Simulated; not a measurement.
## ZrS2 under changes of volume

One of the cells (23.763 Å³/atom); the others are scaled copies at fixed shape and fractional positions:

```xyz
3
Lattice="3.6914 0.0000 0.0000 -1.8457 3.1968 0.0000 0.0000 0.0000 6.0411" Properties=species:S:1:pos:R:3 pbc="T T T"
Zr    0.0000    0.0000    0.0000
S     0.0000    2.1312    1.4372
S     1.8457    1.0656    4.6038
```

The cell is a database's computed one.

```yaml
Program: an electronic-structure code
Functional: r2SCAN
Potentials_or_basis: all-electron LAPW, scalar-relativistic
Cutoff: 201 eV (chosen from the basis error)
Basis_error_allowed: 0.002 eV/atom
k_mesh: 8 × 8 × 5
Occupations: fermi-dirac, width 0.05 eV
Spin: no spin polarisation
```

```tsv
volume (Å³/atom)	energy over the lowest point (meV/atom)	pressure (GPa)	gap on the mesh (eV)	largest force (eV/Å)
22.337	27.92	6.6	1.32	0.776
22.813	12.00	4.2	1.34	0.492
23.288	2.93	2.0	1.35	0.228
23.763	0.00	0.0	1.36	0.018
24.238	2.65	-1.8	1.37	0.246
24.714	10.34	-3.4	1.38	0.459
25.189	?	?	?	?
```

What does the run at 25.189 Å³/atom give?

Energy over the lowest point 22.59 meV/atom; pressure -4.8 GPa; gap on the mesh 1.38 eV; largest force 0.657 eV/Å.

Worked out: A Birch-Murnaghan fit of order 3 (a polynomial in V^(-2/3)) to the other rows has its minimum at 23.77 Å³/atom with B0 = V·E''(V) = 94 GPa and B' = 4.0 at fixed shape and positions, which overstates the stiffness. It gives 22.58 meV/atom at 25.189 Å³/atom, against the run's 22.59, and -dE/dV = -4.8 GPa, against -4.8. A straight line through the other rows of the gap, of slope 0.566 eV per unit of ln V, extrapolates to 1.39 eV, against the run's 1.38.

Energies are extrapolated to zero smearing.

Caveats: an odd mesh through Γ misses points on the zone boundary, where band edges often lie. Spin-orbit coupling on Zr is left out.

Run times: 7 timed runs behind this (r2SCAN single point; inputs of 3 atoms) took 10 to 11 s of wall time each (median 10 s), on 2 threads of Arm Neoverse V1. Launch command: `dft run input.yaml --threads 2 --pin off --max-ram 6144MiB --backend cpu --events-out ev --progress --plain --runs-dir out`. The hosts were shared with other jobs. The program was a development build.
